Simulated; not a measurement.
Free-standing chains of the atoms of ScBi, named by their start (strip: triangular double chain, ladder: square double chain); atoms and period are relaxed, and energies count from relaxed bulk ScBi (Fm-3m, 27.43 Å³/atom, gap on the mesh 0.00 eV).

The calculation used an electronic-structure code, DFT PBE, scalar-relativistic, plane waves, PAW.

Cutoff 420 eV; k points 1×1×22 on the computed 2-atom cell (Γ-centred); Gaussian smearing, width 0.05 eV; collinear spin from starting moments 1.5 0.5 μB.

Start (strip chain):

```
Sc Bi
1.0
    11.40000    0.00000    0.00000
     0.00000    9.30000    0.00000
     0.00000    0.00000    2.87705
Sc Bi
1 1
Direct
  0.39286 0.50000 0.00000
  0.60714 0.50000 0.50000
```

Question: Give the relaxed structure and its energy.

Answer: The free energy falls by 94 meV/atom.

| Item | Value |
| --- | --- |
| excess energy (eV per host atom) | 1.660 |
| period (Å) | 3.070 |
| gap on the mesh (eV) | 0.35 |
| size of the moment (μB per cell) | 0.00 |

Relaxed structure:
```xyz
2
Lattice="11.4000 0.0000 0.0000 0.0000 9.3000 0.0000 0.0000 0.0000 3.0703" Properties=species:S:1:pos:R:3 pbc="T T T"
Sc    4.4430    4.6500    0.0000
Bi    6.9570    4.6500    1.5351
```

Spin-orbit coupling is left out, which matters for the bands of heavy elements.

Each run keeps its start's symmetry and one magnetic start, so lower states can exist.

Time: 92 s on 2 threads of Intel(R) Xeon(R) Platinum 8488C (Sapphire Rapids), on a shared host, peak memory 0.65 GiB.